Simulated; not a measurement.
Crystal: Rb2Pt3S4.

```
CELL_PARAMETERS angstrom
0.00000 5.42000 6.65000
3.19500 0.00000 6.65000
3.19500 5.42000 0.00000
ATOMIC_POSITIONS crystal
Pt 0.50000 0.50000 0.00000
Pt 0.00000 0.00000 0.50000
Pt 0.00000 0.00000 0.00000
Rb 0.65700 0.65700 0.34300
Rb 0.34300 0.34300 0.65700
S 0.05000 0.71000 0.29000
S 0.71000 0.05000 0.95000
S 0.95000 0.29000 0.71000
S 0.29000 0.95000 0.05000
```

```yaml
Program: an electronic-structure code
Task: single point
Functional: PBE
Potentials_or_basis: built-in PAW
Cutoff: "420 eV (not typed: the program's choice for these potentials)"
k_mesh: 5 × 5 × 5
Occupations: fermi-dirac, width 0.05 eV
Spin: no spin polarisation
```

On this cell: pressure -2.7 GPa; largest force 1.425 eV/Å; band gap on the k mesh 1.05 eV, indirect (least direct gap 1.23 eV).

The same run follows on a disturbed copy (atoms moved at random, drawn with an rms of 0.05 Å):

```
Pt Rb S
1.0
     0.00000    5.42000    6.65000
     3.19500    0.00000    6.65000
     3.19500    5.42000    0.00000
Pt Rb S
3 2 4
Direct
  0.50084 0.49537 0.00458
  0.99530 0.00527 0.49880
  0.00481 0.99778 0.99844
  0.66962 0.64324 0.33425
  0.36045 0.32154 0.65171
  0.03806 0.71973 0.29537
  0.69705 0.06148 0.95444
  0.94166 0.29679 0.71575
  0.29525 0.94892 0.05085
```

Question: What does the disturbed cell give?

Answer: The energy moves by +15.4 meV/atom; pressure -2.9 GPa; largest force 1.679 eV/Å; band gap on the k mesh 0.97 eV, indirect (least direct gap 1.16 eV).

Forces on the atoms (eV/Å):
```
Pt   0.625 -0.422  0.202
Pt   0.190  0.303 -0.035
Pt   0.016 -0.339 -0.095
Rb   0.057 -0.027 -0.156
Rb   0.081 -0.098  0.170
S   -0.253  0.047  1.533
S   -0.433  0.516  1.441
S   -0.265  0.282 -1.402
S   -0.018 -0.262 -1.658
```

Stress tensor (GPa, compression positive):
```
-0.92 -0.22  0.42
-0.22 -2.02 -0.49
 0.42 -0.49 -5.83
```

Caveats: odd divisions of the mesh miss points on the zone boundary, where band edges often lie, so the gap on the mesh can be too wide; spin-orbit coupling is left out, which moves the levels of the heavy elements; forces of over 1 eV/Å show positions far from the minimum, so gaps and moduli don't describe the material at rest (some runs).

A k mesh can miss the band edges.

Time and hardware: of two timed runs behind this (PBE single point; inputs of 9 atoms), the shorter took 4.6 s of wall time and the longer 14 s, on 4 threads of Intel Xeon 6975P-C (Granite Rapids). Launch command: `dft run input.yaml --threads 4 --pin off --max-ram 11264MiB --backend cpu --events-out ev --progress --plain --runs-dir out`. The hosts were shared with other jobs. The program was a development build.
